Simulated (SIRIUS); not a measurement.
# AlP (F-43m) in SIRIUS: equation of state

How stiff is AlP in PBEsol, and what volume does it want? The cell is scaled to several volumes.

All numbers are computed with SIRIUS 7.12.0; they aren't measurements. Logs are shortened: lines on timing, memory, paths and dates and some standing lists are left out, and cuts for length are marked. The log counts tension as positive stress, the text compression.

## (1) The structure

Symmetry: F-43m, No. 216, cubic system. The conventional cell has a = 5.451 Å, b = 5.451 Å, c = 5.451 Å, α = 90.00°, β = 90.00°, γ = 90.00°. P (site symmetry -43m) is surrounded by 4 Al at 2.36 Å. Al (site symmetry -43m) has 4 P at 2.36 Å as nearest neighbours.

## (2) Equation of state, PBEsol, 19.03 Å³/atom (volume scaled by 0.94)

Contents of sirius.json:

```json
{
  "control": {
    "processing_unit": "cpu",
    "std_evp_solver_name": "lapack",
    "gen_evp_solver_name": "lapack",
    "verbosity": 2,
    "print_forces": false,
    "ortho_rf": true,
    "use_second_variation": true,
    "rmt_max": 3.0,
    "num_bands_to_print": 19,
    "save_wf": true
  },
  "parameters": {
    "electronic_structure_method": "full_potential_lapwlo",
    "xc_functionals": ["XC_GGA_X_PBE_SOL", "XC_GGA_C_PBE_SOL"],
    "core_relativity": "dirac",
    "valence_relativity": "iora",
    "num_fv_states": 19,
    "smearing": "fermi_dirac",
    "smearing_width": 0.0018374661,
    "pw_cutoff": 20,
    "gk_cutoff": 3.63,
    "lmax_apw": 10,
    "lmax_rho": 8,
    "lmax_pot": 8,
    "num_mag_dims": 0,
    "auto_rmt": 0,
    "ngridk": [8, 8, 8],
    "shiftk": [0, 0, 0],
    "num_dft_iter": 80,
    "energy_tol": 1e-07,
    "density_tol": 1e-05,
    "use_symmetry": true
  },
  "settings": {"tol_ne": 1e-10},
  "iterative_solver": {"type": "exact"},
  "mixer": {"type": "anderson", "beta": 0.5, "max_history": 8},
  "unit_cell": {
    "lattice_vectors": [[0.0, 5.0453078558, 5.0453078558], [5.0453078558, 0.0, 5.0453078558], [5.0453078558, 5.0453078558, 0.0]],
    "atom_types": ["Al", "P"],
    "atom_files": {"Al": "Al.json", "P": "P.json"},
    "atoms": {"Al": [[0.0, 0.0, 0.0]], "P": [[0.75, 0.75, 0.75]]}
  }
}
```

Contents of Al.json:

```json
{
  "name": "aluminium",
  "symbol": "Al",
  "number": 13,
  "mass": 26.9815386,
  "rmin": 1e-06,
  "rmt": 2.15,
  "nrmt": 800,
  "rinf": 20.43,
  "core": "1s",
  "valence": [
    {"basis": [{"enu": -0.01, "dme": 0, "n": 0, "auto": 0}, {"enu": -0.01, "dme": 1, "n": 0, "auto": 0}]},
    {"l": 0, "n": 1, "basis": [{"enu": 0.0473, "dme": 0, "n": 0, "auto": 0}]},
    {"l": 1, "n": 2, "basis": [{"enu": 0.09, "dme": 0, "n": 0, "auto": 0}]},
    {"l": 2, "n": 3, "basis": [{"enu": 0.09, "dme": 0, "n": 0, "auto": 0}]},
    {"l": 3, "n": 4, "basis": [{"enu": 0.09, "dme": 0, "n": 0, "auto": 0}]}
  ],
  "lo": [
    {
      "l": 0,
      "basis": [{"enu": 0.0473, "dme": 0, "n": 0, "auto": 0}, {"enu": 0.0473, "dme": 1, "n": 0, "auto": 0}]
    },
    {
      "l": 0,
      "basis": [{"enu": -3.755, "dme": 0, "n": 2, "auto": 1}, {"enu": -3.755, "dme": 1, "n": 2, "auto": 1}]
    },
    {
      "l": 0,
      "basis": [{"enu": -3.755, "dme": 1, "n": 2, "auto": 1}, {"enu": 0.0473, "dme": 0, "n": 0, "auto": 0}]
    },
    {
      "l": 0,
      "basis": [{"enu": 0.0473, "dme": 0, "n": 0, "auto": 0}, {"enu": 3.5087, "dme": 0, "n": 0, "auto": 0}]
    },
    {"l": 1, "basis": [{"enu": 0.09, "dme": 0, "n": 0, "auto": 0}, {"enu": 0.09, "dme": 1, "n": 0, "auto": 0}]},
    {
      "l": 1,
      "basis": [{"enu": -2.3697, "dme": 0, "n": 2, "auto": 1}, {"enu": -2.3697, "dme": 1, "n": 2, "auto": 1}]
    },
    {
      "l": 1,
      "basis": [{"enu": -2.3697, "dme": 1, "n": 2, "auto": 1}, {"enu": 0.09, "dme": 0, "n": 0, "auto": 0}]
    },
    {"l": 1, "basis": [{"enu": 0.09, "dme": 0, "n": 0, "auto": 0}, {"enu": 4.0705, "dme": 0, "n": 0, "auto": 0}]},
    {"l": 2, "basis": [{"enu": 0.09, "dme": 0, "n": 0, "auto": 0}, {"enu": 0.09, "dme": 1, "n": 0, "auto": 0}]},
    {"l": 2, "basis": [{"enu": 0.09, "dme": 1, "n": 0, "auto": 0}, {"enu": 0.09, "dme": 2, "n": 0, "auto": 0}]},
    {"l": 2, "basis": [{"enu": 0.09, "dme": 0, "n": 0, "auto": 0}, {"enu": 3.4648, "dme": 0, "n": 0, "auto": 0}]},
    {"l": 3, "basis": [{"enu": 0.09, "dme": 0, "n": 0, "auto": 0}, {"enu": 0.09, "dme": 1, "n": 0, "auto": 0}]}
  ],
  "free_atom": [... radial grid and density of the free atom, the start of the SCF ...]
}
```

Contents of P.json:

```json
{
  "name": "phosphorus",
  "symbol": "P",
  "number": 15,
  "mass": 30.973762,
  "rmin": 1e-06,
  "rmt": 2.15,
  "nrmt": 800,
  "rinf": 15.16,
  "core": "1s",
  "valence": [
    {"basis": [{"enu": -0.01, "dme": 0, "n": 0, "auto": 0}, {"enu": -0.01, "dme": 1, "n": 0, "auto": 0}]},
    {"l": 0, "n": 1, "basis": [{"enu": -0.0145, "dme": 0, "n": 0, "auto": 0}]},
    {"l": 1, "n": 2, "basis": [{"enu": 0.09, "dme": 0, "n": 0, "auto": 0}]},
    {"l": 2, "n": 3, "basis": [{"enu": 0.09, "dme": 0, "n": 0, "auto": 0}]},
    {"l": 3, "n": 4, "basis": [{"enu": 0.09, "dme": 0, "n": 0, "auto": 0}]}
  ],
  "lo": [
    {
      "l": 0,
      "basis": [{"enu": -0.0145, "dme": 0, "n": 0, "auto": 0}, {"enu": -0.0145, "dme": 1, "n": 0, "auto": 0}]
    },
    {
      "l": 0,
      "basis": [{"enu": -0.0145, "dme": 1, "n": 0, "auto": 0}, {"enu": -0.0145, "dme": 2, "n": 0, "auto": 0}]
    },
    {
      "l": 0,
      "basis": [{"enu": -6.0606, "dme": 0, "n": 2, "auto": 1}, {"enu": -6.0606, "dme": 1, "n": 2, "auto": 1}]
    },
    {
      "l": 0,
      "basis": [{"enu": -0.0145, "dme": 0, "n": 0, "auto": 0}, {"enu": 2.5815, "dme": 0, "n": 0, "auto": 0}]
    },
    {"l": 1, "basis": [{"enu": 0.09, "dme": 0, "n": 0, "auto": 0}, {"enu": 0.09, "dme": 1, "n": 0, "auto": 0}]},
    {
      "l": 1,
      "basis": [{"enu": -4.2788, "dme": 0, "n": 2, "auto": 1}, {"enu": -4.2788, "dme": 1, "n": 2, "auto": 1}]
    },
    {
      "l": 1,
      "basis": [{"enu": -4.2788, "dme": 1, "n": 2, "auto": 1}, {"enu": 0.09, "dme": 0, "n": 0, "auto": 0}]
    },
    {"l": 1, "basis": [{"enu": 0.09, "dme": 0, "n": 0, "auto": 0}, {"enu": 4.0705, "dme": 0, "n": 0, "auto": 0}]},
    {"l": 2, "basis": [{"enu": 0.09, "dme": 0, "n": 0, "auto": 0}, {"enu": 0.09, "dme": 1, "n": 0, "auto": 0}]},
    {"l": 2, "basis": [{"enu": 0.09, "dme": 1, "n": 0, "auto": 0}, {"enu": 0.09, "dme": 2, "n": 0, "auto": 0}]},
    {"l": 2, "basis": [{"enu": 0.09, "dme": 0, "n": 0, "auto": 0}, {"enu": 3.4648, "dme": 0, "n": 0, "auto": 0}]},
    {"l": 3, "basis": [{"enu": 0.09, "dme": 0, "n": 0, "auto": 0}, {"enu": 0.09, "dme": 1, "n": 0, "auto": 0}]}
  ],
  "free_atom": [... radial grid and density of the free atom, the start of the SCF ...]
}
```

Contents of sirius_start.json:

```json
{
  "control": {
    "processing_unit": "cpu",
    "std_evp_solver_name": "lapack",
    "gen_evp_solver_name": "lapack",
    "verbosity": 1,
    "print_forces": false,
    "ortho_rf": true,
    "use_second_variation": true,
    "rmt_max": 3.0,
    "num_bands_to_print": 19,
    "save_wf": false
  },
  "parameters": {
    "electronic_structure_method": "full_potential_lapwlo",
    "xc_functionals": ["XC_LDA_X", "XC_LDA_C_PW"],
    "core_relativity": "dirac",
    "valence_relativity": "iora",
    "num_fv_states": 19,
    "smearing": "fermi_dirac",
    "smearing_width": 0.0055123983,
    "pw_cutoff": 20,
    "gk_cutoff": 2.9,
    "lmax_apw": 10,
    "lmax_rho": 8,
    "lmax_pot": 8,
    "num_mag_dims": 0,
    "auto_rmt": 0,
    "ngridk": [3, 3, 3],
    "shiftk": [0, 0, 0],
    "num_dft_iter": 30,
    "energy_tol": 0.01,
    "density_tol": 0.05,
    "use_symmetry": true
  },
  "settings": {"tol_ne": 1e-10},
  "iterative_solver": {"type": "exact"},
  "mixer": {"type": "anderson", "beta": 0.5, "max_history": 8},
  "unit_cell": {
    "lattice_vectors": [[0.0, 5.0453078558, 5.0453078558], [5.0453078558, 0.0, 5.0453078558], [5.0453078558, 5.0453078558, 0.0]],
    "atom_types": ["Al", "P"],
    "atom_files": {"Al": "Al.json", "P": "P.json"},
    "atoms": {"Al": [[0.0, 0.0, 0.0]], "P": [[0.75, 0.75, 0.75]]}
  }
}
```

Potentials or basis: all-electron FP-LAPW, apw+lo standard.

Run with:

```
> OMP_NUM_THREADS=1 sirius.scf --input=sirius_start.json --output=start.json
> OMP_NUM_THREADS=1 sirius.scf --input=sirius.json --output=output.json --task=1
```

The log of the run:

```text
[info] SIRIUS version : 7.12.0
[info] number of MPI ranks           : 1
[info] MPI grid                      : 1 1
[info] maximum number of OMP threads : 1
[fft] FFT context for density and potential
[fft] =====================================
[fft]   plane wave cutoff                     : 20
[fft]   grid size                             : 48 48 48   total : 110592
[fft]   grid limits                           : -23 24   -23 24   -23 24
[fft]   number of G-vectors within the cutoff : 34621
[fft]   number of G-shells                    : 930
[fft] FFT context for coarse grid
[fft] =====================================
[fft]   plane wave cutoff                     : 7.26
[fft]   grid size                             : 20 20 20   total : 8000
[fft]   grid limits                           : -9 10   -9 10   -9 10
[fft]   number of G-vectors within the cutoff : 1639
[fft]   number of G-shells                    : 65
[unit cell] lattice vectors
[unit cell]   a1 :       0.0000000000      5.0453078558      5.0453078558
[unit cell]   a2 :       5.0453078558      0.0000000000      5.0453078558
[unit cell]   a3 :       5.0453078558      5.0453078558      0.0000000000
[unit cell] reciprocal lattice vectors
[unit cell]   b1 :      -0.6226761069      0.6226761069      0.6226761069
[unit cell]   b2 :       0.6226761069     -0.6226761069      0.6226761069
[unit cell]   b3 :       0.6226761069      0.6226761069     -0.6226761069
[unit cell] unit cell volume :       256.85794844 [a.u.^3]
[unit cell] 1/sqrt(omega)    :         0.06239553
[unit cell] MT volume        :        83.25953570 (32.41%)
[unit cell] IT volume        :       173.59841274 (67.59%)
[unit cell] number of atom types : 2
[unit cell] type id : 0 symbol : Al mt_radius :   2.150000 num_atoms : 1
[unit cell] type id : 1 symbol :  P mt_radius :   2.150000 num_atoms : 1
[unit cell] total number of atoms : 2
[unit cell] number of symmetry classes : 2
[unit cell] atom id  type id  class id             position                      vector_field
[... 338 lines left out ...]
[diagonalize] ik:    3   -5.945071   -4.134532   -4.134532   -4.134532   -3.574236   -2.165872   -2.165857   -2.165857   -0.214872   -0.017219    0.143997    0.143997    0.284773    0.351134    0.351134    0.473891    0.531202    0.531202    0.574304
[diagonalize] ik:    4   -5.945071   -4.134532   -4.134532   -4.134532   -3.574236   -2.165876   -2.165858   -2.165858   -0.199223   -0.046142    0.140734    0.140734    0.279734    0.344944    0.344944    0.473590    0.598654    0.598654    0.622003
[diagonalize] ...
[diagonalize] ik:   24   -5.945071   -4.134532   -4.134532   -4.134532   -3.574236   -2.165870   -2.165865   -2.165862   -0.190958   -0.005670    0.070405    0.090509    0.275281    0.312392    0.429582    0.515504    0.557527    0.622001    0.673772
[diagonalize] ik:   25   -5.945071   -4.134533   -4.134532   -4.134532   -3.574236   -2.165874   -2.165868   -2.165861   -0.175692   -0.019828    0.042493    0.083710    0.290661    0.364472    0.414834    0.485588    0.533776    0.623184    0.667381
[diagonalize] ik:   26   -5.945071   -4.134532   -4.134532   -4.134531   -3.574236   -2.165870   -2.165868   -2.165857   -0.180931   -0.014400    0.036229    0.096880    0.308867    0.379146    0.405499    0.467104    0.516755    0.561379    0.729352
[diagonalize] ik:   27   -5.945071   -4.134532   -4.134532   -4.134532   -3.574236   -2.165873   -2.165866   -2.165861   -0.170905   -0.027519    0.064344    0.069787    0.261247    0.300482    0.496649    0.512111    0.598805    0.619923    0.672917
[diagonalize] ik:   28   -5.945071   -4.134533   -4.134532   -4.134531   -3.574236   -2.165871   -2.165870   -2.165861   -0.169727   -0.017481    0.042240    0.056681    0.325597    0.393572    0.398859    0.409650    0.601684    0.620183    0.675858
[generate_core_charge_density] atom class : 0
[generate_core_charge_density]   n,l,k : 1 0 1  energy :         -55.01769284
[generate_core_charge_density] atom class : 1
[generate_core_charge_density]   n,l,k : 1 0 1  energy :         -76.00824529
[find] Total energy                   :    -583.91075864 (Ha),   -1167.82151729 (Ry)
[find] iteration : 1, RMS (target) : 5.1539e-02 (1.0000e-05) , energy difference (target) : -9.0319e-05 (1.0000e-07)
[find] Total energy                   :    -583.91075391 (Ha),   -1167.82150781 (Ry)
[find] iteration : 2, RMS (target) : 3.5283e-03 (1.0000e-05) , energy difference (target) : 4.7377e-06 (1.0000e-07)
[find] Total energy                   :    -583.91075443 (Ha),   -1167.82150885 (Ry)
[find] iteration : 3, RMS (target) : 1.1054e-03 (1.0000e-05) , energy difference (target) : -5.1952e-07 (1.0000e-07)
[find] Total energy                   :    -583.91075560 (Ha),   -1167.82151120 (Ry)
[find] iteration : 4, RMS (target) : 6.4525e-05 (1.0000e-05) , energy difference (target) : -1.1770e-06 (1.0000e-07)
[... 13 lines left out ...]
[find] valence_eval_sum               :     -56.81858023
[find] core_eval_sum                  :    -262.02722590
[find] kinetic energy                 :     585.46026207
[find] enuc                           :    -703.03238135
[find] <rho|V^{XC}>                   :     -53.23849217
[find] <rho|E^{XC}>                   :     -40.80483933
[find] <mag|B^{XC}>                   :       0.00000000
[find] <rho|V^{H}>                    :    -851.06757603
[find] smearing (-TS)                 :      -0.00000000
[find] SCF correction                 :      -0.00000896
[find] Total energy                   :    -583.91075559 (Ha),   -1167.82151118 (Ry)
[find] Free energy (E-TS)             :    -583.91075559 (Ha),   -1167.82151118 (Ry)
[find] band gap (eV)                  :       1.30390239
[find] Efermi                         :       0.19532944
[find] iteration : 6, RMS (target) : 1.1641e-06 (1.0000e-05) , energy difference (target) : -1.0715e-09 (1.0000e-07)
[find] converged after 7 SCF iterations!
[find] Charges and magnetic moments
[find] --------------------------------------------------------------------------------
[find] atom      charge    core leakage
[find] --------------------------------------------------------------------------------
[find]    0   11.249662    0.000000e+00
[find]    1   13.386630    0.000000e+00
[find] total core leakage    : 0.00000000e+00
[find] interstitial charge   : 3.363708
[find] total charge          : 28.000000
[find] Energy
[find] --------------------------------------------------------------------------------
[find] valence_eval_sum               :     -56.81858023
[find] core_eval_sum                  :    -262.02722590
[find] kinetic energy                 :     585.46026207
[find] enuc                           :    -703.03238135
[find] <rho|V^{XC}>                   :     -53.23849217
[find] <rho|E^{XC}>                   :     -40.80483933
[find] <mag|B^{XC}>                   :       0.00000000
[find] <rho|V^{H}>                    :    -851.06757603
[find] smearing (-TS)                 :      -0.00000000
[find] SCF correction                 :      -0.00000896
[find] Total energy                   :    -583.91075559 (Ha),   -1167.82151118 (Ry)
[find] Free energy (E-TS)             :    -583.91075559 (Ha),   -1167.82151118 (Ry)
[find] band gap (eV)                  :       1.30390239
[find] Efermi                         :       0.19532944
```

Run time: 32 s. Hardware: 1 thread of Intel Xeon Platinum 8488C (Sapphire Rapids), shared host; peak memory 0.41 GiB.

What came out:

```yaml
Free_energy: -15889.0211 eV
Band_gap_on_the_k_mesh: 1.30 eV, indirect (least direct gap 3.57 eV)
All_electrons_inside_the_program's_atomic_spheres: P 13.39; Al 11.25 (radii Al 2.15, P 2.15 bohr)
```

(Continued in part 2 of 3.)
